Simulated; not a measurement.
The system is HgTe.

```
Hg Te
1.0
     0.00000    3.18000    3.18000
     3.18000    0.00000    3.18000
     3.18000    3.18000    0.00000
Hg Te
1 1
Direct
  0.00000 0.00000 0.00000
  0.50000 0.50000 0.50000
```

Measurements of this composition are mostly on another form, of space group No. 216.

* Program: an electronic-structure code
* Task: relaxation of cell and atoms
* Functional: PBEsol
* Dispersion: D3(BJ)
* Potentials or basis: built-in PAW
* Cutoff: 420 eV (not typed: the program's choice for these potentials)
* k mesh: 7 × 7 × 7
* Occupations: fermi-dirac, width 0.05 eV
* Spin: no spin polarisation

At the start: volume 32.16 Å³/atom.

Task: How do energy, volume and symmetry change on relaxing?

Result: It ends after 6 steps and the volume is 25.88 Å³/atom (-19.5 %); space group Fm-3m (No. 225, to 0.05 Å).

Step by step:
```
step  energy change (eV)  largest force (eV/Å)  volume (Å³)
   1              0.0000                0.0000        64.31
   2             -0.3654                0.0000        55.36
   3             -0.3890                0.0000        49.46
   4             -0.4122                0.0000        51.91
   5             -0.4123                0.0000        51.77
   6             -0.4102                0.0000        51.77
```

Final structure:
```
CELL_PARAMETERS angstrom
0.00000 2.95803 2.95803
2.95803 0.00000 2.95803
2.95803 2.95803 0.00000
ATOMIC_POSITIONS crystal
Hg 0.00000 0.00000 0.00000
Te 0.50000 0.50000 0.50000
```

Caveat: the volume moved by over 15 %; the plane-wave basis is chosen anew once the cell has moved, so the energies of steps on either side of that aren't comparable; the volume moved by -20 % from the deposited cell, more than functionals usually miss; pairwise dispersion overbinds metals, which lowers pressure and volume; the PAW data sets come from PBE, with cores solved anew for the run's functional, which leaves a small shift of forces and pressure.

The PBEsol+D3(BJ) cell relaxation behind this (2 atoms in its input) took 5.6 s on 2 threads of Arm Neoverse V2, with a peak memory of 0.34 GiB. Command: `dft run input.yaml --threads 2 --pin off --max-ram 5632MiB --backend cpu --events-out ev --progress --plain --runs-dir out`. The host was shared, and the program was a development build.
